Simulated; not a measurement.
Input of a run:

Contents of input.yaml:

```yaml
crystal:
  lattice:
    - [4.2921, 0.0, 0.0]
    - [0.0, 4.2921, 0.0]
    - [0.0, 0.0, 4.2921]
  atoms:
    - { symbol: Yb, position: [0.0, 0.0, 0.0], spin: 1.0 }
    - { symbol: Al, position: [0.5, 0.0, 0.5] }
    - { symbol: Al, position: [0.5, 0.5, 0.0] }
    - { symbol: Al, position: [0.0, 0.5, 0.5] }
hamiltonian:
  xc: pbesol
  pseudopotentials: { kind: paw }
magnetization:
  spin_polarized: true
kpoints:
  mp_grid: { grid: [6, 6, 6] }
scf:
  occupations: { method: fermi_dirac, width: 0.05 }
output:
  forces: true
  stress: true
  write_density: true
  write_potential: true
  elf: true
  volumetric_format: npy
relax:
  f_tol: 0.01
  max_steps: 40
  cell: { stress_tol: 0.05 }
```

Potentials or basis: built-in PAW.

Run with:

```bash
$ dft run input.yaml --threads 2 --pin off --max-ram 5632MiB --backend cpu --events-out ev --progress --plain --runs-dir out
```

**Question.** Estimate the absolute moment.

**Answer.** 0.00 μB per cell.

**Question.** Estimate the relaxed volume.

**Answer.** 18.29 Å³/atom.

**Question.** What does it give for the band gap on the k mesh?

**Answer.** None (metal or under the smearing width).

**Question.** What does it give for the net moment?

**Answer.** 0.00 μB per cell.

The path:
```tsv
step	energy change (eV)	largest force (eV/Å)	volume (Å³)
1	0.0000	0.0000	79.07
2	-0.0732	0.0000	70.30
3	-0.0999	0.0000	73.52
4	-0.1004	0.0000	73.16
5	-0.0994	0.0000	73.16
```

Caveat: the plane-wave basis is chosen anew once the cell has moved, so the energies of steps on either side of that aren't comparable; spin-orbit coupling is left out, which moves the levels of the heavy elements; without U or exact exchange the f levels are misplaced, which can close gaps and shift moments and volumes; the PAW data sets come from PBE, with cores solved anew for the run's functional, which leaves a small shift of forces and pressure; the starting moments weren't kept. The state reached can hang on the start; a lower one may exist.

The PBEsol cell relaxation behind this (4 atoms in its input) took 4.2 s of wall time on 2 threads of AMD EPYC 9R45 (Zen 5), with a peak memory of 0.45 GiB. The host was shared, and the program was a development build.
